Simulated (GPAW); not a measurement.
A run of GPAW 26.7.0 is set up as follows.

Contents of run.py:

```python
from ase.filters import FrechetCellFilter
from ase.io import read, write
from ase.optimize import BFGS
from gpaw import GPAW, PW, setup_paths

setup_paths.insert(0, '.')

atoms = read('C.xyz')

calc = GPAW(mode=PW(800),
            xc='PBEsol',
            kpts={'size': (7, 7, 2), 'gamma': True},
            occupations={'name': 'fermi-dirac', 'width': 0.05},
            nbands=32,
            convergence={'density': 1e-06, 'energy': 1e-06, 'eigenstates': 1e-10},
            maxiter=150,
            txt='gpaw.txt')
atoms.calc = calc
opt = BFGS(FrechetCellFilter(atoms), trajectory='relax.traj', logfile='-')
done = opt.run(fmax=0.01, steps=100)
calc.write('gs.gpw')
write('result.traj', atoms)
print('Converged:', done)
print('Cell:', atoms.cell.cellpar().round(4))
print('Volume:', round(atoms.get_volume(), 4))
print(atoms.get_scaled_positions().round(5))
```

Contents of C.xyz:

```xyz
8
Lattice="2.5221000000 0.0000000000 0.0000000000 -1.2610500000 2.1842026709 0.0000000000 0.0000000000 0.0000000000 8.2371000000" Properties=species:S:1:pos:R:3 pbc="T T T"
C      1.2610500001      0.7280675569      6.9500531250
C     -0.0000000001      1.4561351140      2.8315031250
C      1.2610500001      0.7280675569      5.4055968750
C     -0.0000000001      1.4561351140      1.2870468750
C      0.0000000000      0.0000000000      7.4648718750
C      0.0000000000      0.0000000000      3.3463218750
C      0.0000000000      0.0000000000      4.8907781250
C      0.0000000000      0.0000000000      0.7722281250
```

Potentials or basis: PAW data sets generated in the run's folder for this functional, pw.

Command:

```sh
$ gpaw-setup -f PBEsol C
$ OMP_NUM_THREADS=1 python run.py
```

Problem. Estimate the relaxed volume.

Solution. 5.61 Å³/atom.

Problem. Estimate the band gap on the k mesh.

Solution. 4.43 eV, indirect (least direct gap 5.27 eV).

Problem. Estimate the relaxed cell.

Solution. a = 2.505 Å, b = 2.505 Å, c = 8.260 Å, α = 90.00°, β = 90.00°, γ = 120.00°.

Problem. What does it give for the space group after relaxing (to 0.05 Å)?

Solution. P6_3/mmc (No. 194).

Stress tensor (GPa, compression positive):
```
0.08 0.00 0.00
0.00 0.08 0.00
0.00 0.00 0.26
```

Caveat: the k mesh is coarse; the real-space grid changes only in steps as the cell moves; an odd mesh through Γ misses points on the zone boundary, where band edges often lie.

Cost: the PBEsol cell relaxation behind this (8 atoms in its input) took 95 s (wall time) on one thread of Intel Xeon 6975P-C (Granite Rapids). The host was shared with other jobs, which can slow a run.
